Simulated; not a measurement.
GaCu3: convergence with k mesh

Input of the first run (k mesh 2 × 2 × 2); the others differ in this setting and in those tied to it:

The input input.yaml:

```yaml
crystal:
  lattice:
    - [3.64539486, 0.0, 0.0]
    - [0.0, 3.64539486, 0.0]
    - [0.0, 0.0, 3.64539486]
  atoms:
    - { symbol: Ga, position: [0.009599, 0.010686, 0.01161] }
    - { symbol: Cu, position: [0.001566, 0.49366, 0.496862] }
    - { symbol: Cu, position: [0.515063, 0.502791, 0.004807] }
    - { symbol: Cu, position: [0.499012, -0.006267, 0.50363] }
hamiltonian:
  xc: pbesol
  pseudopotentials: { kind: paw }
kpoints:
  mp_grid: { grid: [2, 2, 2] }
scf:
  occupations: { method: gaussian, width: 0.1 }
output:
  forces: true
  stress: true
  eigenvalues: true
```

Potentials or basis: built-in PAW.

Launch:

```bash
$ dft run input.yaml --threads 2 --pin off --max-ram 5632MiB --backend cpu --events-out ev --progress --plain --runs-dir out
```

The cell isn't the ideal one: atoms moved at random, drawn with an rms of 0.05 Å.

The cell comes from a database or a generator and needn't be the stable form of this composition.

Hardware: 2 threads of Arm Neoverse V2, on a shared host.

| k mesh | energy less the tightest run, at zero smearing (meV/atom) | pressure (GPa) | largest force (eV/Å) | SCF cycles | CPU time (s) | peak memory (GiB) |
| --- | --- | --- | --- | --- | --- | --- |
| 2 × 2 × 2 | -211.33 | -3.17 | 0.378 | 8 | 1.7 | 0.3 |
| 3 × 3 × 3 | -94.45 | -0.46 | 0.370 | 8 | 3.9 | 0.3 |
| 4 × 4 × 4 | 3.72 | -0.87 | 0.417 | 8 | 8.5 | 0.32 |
| 5 × 5 × 5 | 12.93 | -0.86 | 0.410 | 7 | 13 | 0.36 |
| 7 × 7 × 7 | -8.95 | -0.95 | 0.400 | 7 | 35 | 0.49 |
| 8 × 8 × 8 | 0.18 | -1.05 | 0.407 | 8 | 56 | 0.61 |
| 10 × 10 × 10 | -1.91 | -0.94 | 0.405 | 8 | 120 | 0.91 |
| 12 × 12 × 12 | 0.00 | -1.01 | 0.407 | 8 | 210 | 1.4 |

Against the tightest run, the pressure stays within 0.1 GPa from 7 × 7 × 7 on; the largest force stays within 0.005 eV/Å from 8 × 8 × 8 on. Not settled before the last step: the energy (to 1 meV/atom). Meshes of other sizes hit other points, so gaps and Fermi surfaces needn't settle smoothly. The tightest run that finished is the yardstick and may itself not be fully converged.

Caveat, for the tightest run too: the PAW data sets come from PBE, with cores solved anew for the run's functional, which leaves a small shift of forces and pressure.
